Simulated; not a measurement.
**YbAg: levels with and without spin–orbit coupling**

```
Yb Ag
1.0
     3.64380    0.00000    0.00000
     0.00000    3.64380    0.00000
     0.00000    0.00000    3.64380
Yb Ag
1 1
Direct
  0.50000 0.50000 0.50000
  0.00000 0.00000 0.00000
```

Atoms are numbered in the order listed.

The conventional cell has a = 3.644 Å, b = 3.644 Å, c = 3.644 Å, α = 90.00°, β = 90.00°, γ = 90.00°. Around Yb (atom 1) lie 8 Ag at 3.16 Å. Ag (atom 2) has 8 Yb at 3.16 Å as nearest neighbours.

Structure from Materials Project entry mp-2266 (possibly hypothetical), not relaxed further.

Semilocal functionals without a Hubbard term describe localised f shells poorly; where the shell is localised, the real material differs.

All numbers are computed: DFT, LDA, all-electron LAPW, scalar-relativistic; DFT, LDA, all-electron LAPW, Dirac equation with spin-orbit coupling.

Settings: a Γ-centred 10×10×10 k mesh, Fermi–Dirac smearing of 0.05 eV, basis error target 1 meV/atom, no spin polarisation.

Levels between -8 and 3 eV, each run counted from its own valence-band top where it has a gap, else its Fermi level. Scalar levels are listed once for both spins; with the coupling every spinor state is counted. Levels near the edges of the range can cross them.

Task: At Γ (0.000, 0.000, 0.000) the scalar-relativistic levels are -6.43, -5.28 (×2), -4.57 (×3), -0.37 (×3), -0.36 (×3), -0.32, 1.75 (×2). What are they with spin–orbit coupling?

Result: -6.45 (×2), -5.36 (×4), -4.58 (×4), -4.33 (×2), -1.58 (×4), -1.57 (×2), -0.25 (×2), -0.25 (×4), -0.22 (×2), 1.65 (×4).

Task: At X (0.000, 0.500, 0.000) the scalar-relativistic levels are -5.07, -4.89, -4.71 (×2), -4.51, -3.08, -2.39, -0.36 (×2), -0.33 (×2), -0.29, -0.28 (×2), 1.50, 2.76 (×2). What are they with spin–orbit coupling?

Result: -5.20 (×2), -5.07 (×2), -4.66 (×2), -4.58 (×2), -4.37 (×2), -3.13 (×2), -2.40 (×2), -1.54 (×6), -0.22 (×2), -0.21 (×2), -0.19 (×2), -0.18 (×2), 1.38 (×2), 2.56 (×2), 2.76 (×2).

Task: At R (0.500, 0.500, 0.500) the scalar-relativistic levels are -4.96 (×3), -4.17 (×2), -0.63 (×3), -0.56, -0.36 (×3), -0.31 (×3), 2.39. What are they with spin–orbit coupling?

Result: -5.10 (×4), -4.84 (×2), -4.08 (×4), -1.61 (×2), -1.57 (×4), -0.77 (×2), -0.64 (×4), -0.34 (×2), -0.25 (×2), -0.21 (×4), 2.37 (×2).

Time and hardware: of two timed runs behind this (inputs of 2 atoms), the shorter needed 44 s of wall time and the longer 1.8 min, on one thread of Arm Neoverse V1 (where recorded). Launch command: `dft run input.yaml --threads 1 --pin off --max-ram 3072MiB --backend cpu --events-out ev --progress --plain --runs-dir out`. Some hosts were shared, so the times are rough. The program was a development build.
